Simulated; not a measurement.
HCl on the (111) surface of Rh, space group Fm-3m (No. 225) (top face towards +c; held atoms: 1, 2, 3, 4), one molecule per 25.4 Å². Starting structure (random tilt, lowest atom H over a hollow Rh-Rh-Rh site; the molecule's atoms stand last):

```
Rh Cl H
1.0
     5.41634    0.00000    0.00000
    -2.70817    4.69069    0.00000
     0.00000    0.00000   22.86022
Rh Cl H
12 1 1
Cartesian
  1.3541 0.7818 8.0000
  0.0000 3.1271 8.0000
  4.0623 0.7818 8.0000
  2.7082 3.1271 8.0000
  2.7082 1.5636 10.1518
  1.3541 3.9089 10.1518
  0.0000 1.5636 10.1518
  -1.3541 3.9089 10.1518
  -1.3541 2.3453 12.3031
  0.0000 0.0000 12.3031
  1.3541 2.3453 12.3031
  2.7082 0.0000 12.3031
  4.9077 -0.0779 15.5209
  4.0623 0.7818 15.0831
```

Method: DFT PBE, scalar-relativistic, plane waves, PAW. Cutoff 420 eV; k points 4×4×1 on the computed 14-atom cell (Γ-centred); Gaussian smearing, width 0.10 eV; no spin polarisation. A dipole correction removes the field between periodic images along c.

E_ads is per molecule, from the clean relaxed slab and the free relaxed molecule; negative means bound; no zero-point or thermal terms, forces under 0.04 eV/Å, and the free molecule is spin-polarised where open-shell. Heights count from the highest slab atom.

(1) How strongly does it adsorb?

(2) Does the molecule survive, and how close does it come to the surface?

(3) How do the dipole along +c and the top face's work function change?

Each end is the local minimum that its start leads to. This functional has no dispersion correction, so weak binding is underestimated. The pieces were run without spin polarisation.

Answers

(1) -1.30 eV.

(2) It splits into Cl + H. Its lowest atom lies 0.89 Å over the highest slab atom; shortest contacts H–Rh 1.82 Å, H–Rh 1.82 Å, H–Rh 1.83 Å.

(3) The dipole changes by -0.008 e·Å a cell, the work function by -0.01 eV.

Wall times, where recorded: PBE cell relaxation, 2.7 s on 4 threads; PBE single point (3 runs, 2 to 14 atoms), 1.1 to 9.7 s each on 4 threads; PBE relaxation (5 runs, 2 to 14 atoms), 28 s to 5.1 min each on 1 to 4 threads. They ran on Arm Neoverse V2 or Intel Xeon 6975P-C (Granite Rapids), where recorded. Launch command of the longest: `dft run input.yaml --threads 4 --pin off --max-ram 10240MiB --backend cpu --events-out ev --progress --plain --runs-dir out`. The times give a sense of scale, and aren't a controlled comparison. Some hosts were shared with other jobs. The program was a development build.
